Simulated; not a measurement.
Pa:

```
CELL_PARAMETERS angstrom
-1.96250 1.96250 1.61900
1.96250 -1.96250 1.61900
1.96250 1.96250 -1.61900
ATOMIC_POSITIONS crystal
Pa 0.00000 0.00000 0.00000
```

Base run:

```yaml
Program: an electronic-structure code
Functional: PBEsol
Potentials_or_basis: all-electron LAPW, scalar-relativistic
Cutoff: 207 eV (chosen from the basis error)
Basis_error_allowed: 0.001 eV/atom
k_mesh: 11 × 11 × 11
Occupations: fermi-dirac, width 0.05 eV
Spin: no spin polarisation
```

Its results: pressure -6.0 GPa.

After a change of settings the same cell gave: pressure -23.8 GPa. Which change was it?
A. potentials or basis from all-electron LAPW, scalar-relativistic to all-electron PAW datasets made for the crystal
B. potentials or basis from all-electron LAPW, scalar-relativistic to all-electron LAPW, non-relativistic
C. potentials or basis from all-electron LAPW, scalar-relativistic to all-electron LAPW, inner shells corrected to Dirac's equation
D. k mesh from 11 × 11 × 11 to 8 × 8 × 8

B.

Caveats: an open f shell can end in a state above the lowest; relativity is left out, which matters for the heavier elements (some runs).

The runs don't all hold the same shells in valence.

Time and hardware: 5 timed runs behind this (PBEsol band structure) needed 6.5 to 19 s of wall time each (median 13 s), on 2 threads of AMD EPYC 7R43 (Zen 3) or Intel Xeon Platinum 8375C (Ice Lake). The hosts were shared, so the times are rough. The program was a development build.
